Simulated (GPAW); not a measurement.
HfPbO3 and the effect of the functional

```cif
data_structure
_symmetry_space_group_name_H-M 'P 1'
_symmetry_Int_Tables_number 1
_cell_length_a 4.1555
_cell_length_b 4.1555
_cell_length_c 4.1555
_cell_angle_alpha 90.000
_cell_angle_beta 90.000
_cell_angle_gamma 90.000
_cell_volume 71.76
loop_
_atom_site_label
_atom_site_type_symbol
_atom_site_fract_x
_atom_site_fract_y
_atom_site_fract_z
_atom_site_occupancy
Pb1 Pb 0.00000 0.00000 0.00000 1
Hf1 Hf 0.50000 0.50000 0.50000 1
O1 O 0.50000 0.50000 0.00000 1
O2 O 0.50000 0.00000 0.50000 1
O3 O 0.00000 0.50000 0.50000 1
```

The cell comes from a database or a generator and needn't be the stable form of this composition.

Kept alike: task band structure; k mesh 5 × 5 × 5; occupations fermi-dirac, width 0.05 eV; no spin polarisation. Program: GPAW, potentials by row: the program's PAW data sets (release 1.2.1) made for this functional (LDA); PAW data sets generated for this functional (PBEsol); GPAW PAW data sets (gpaw-data 1.2.1) (r2SCAN on files made for PBE), cutoff 800 eV. The mesh is that of the run's cell of 5 atoms. No spin-orbit coupling.

| functional | band gap (eV) | pressure (GPa) |
| --- | --- | --- |
| LDA | 2.282 | -9.13 |
| PBEsol | 2.303 | -4.04 |
| r2SCAN | 2.867 | -2.75 |

Pressure is positive in compression; the values hold the error of the finite cutoff, so their zero can differ a little from the energy's minimum. Spin-orbit coupling, left out here, moves the band edges of heavy atoms and can close or invert small gaps. Gaps are the smaller of the mesh's and the band path's.

The band gap runs from 2.282 (LDA) to 2.867 eV (r2SCAN). The pressure runs from -9.13 (LDA) to -2.75 GPa (r2SCAN). A positive pressure means that the functional's own cell is larger than the one given, a negative one that it is smaller.

Wall time of the runs with 5 atoms in the input: LDA band structure, 3.4 min on one thread of Arm Neoverse V1; PBEsol band structure, 3.6 min on one thread of Arm Neoverse V1; r2SCAN band structure, 7.4 min on one thread of Arm Neoverse V2. Each time covers all that its run computed. The hosts were shared, so the times are rough.
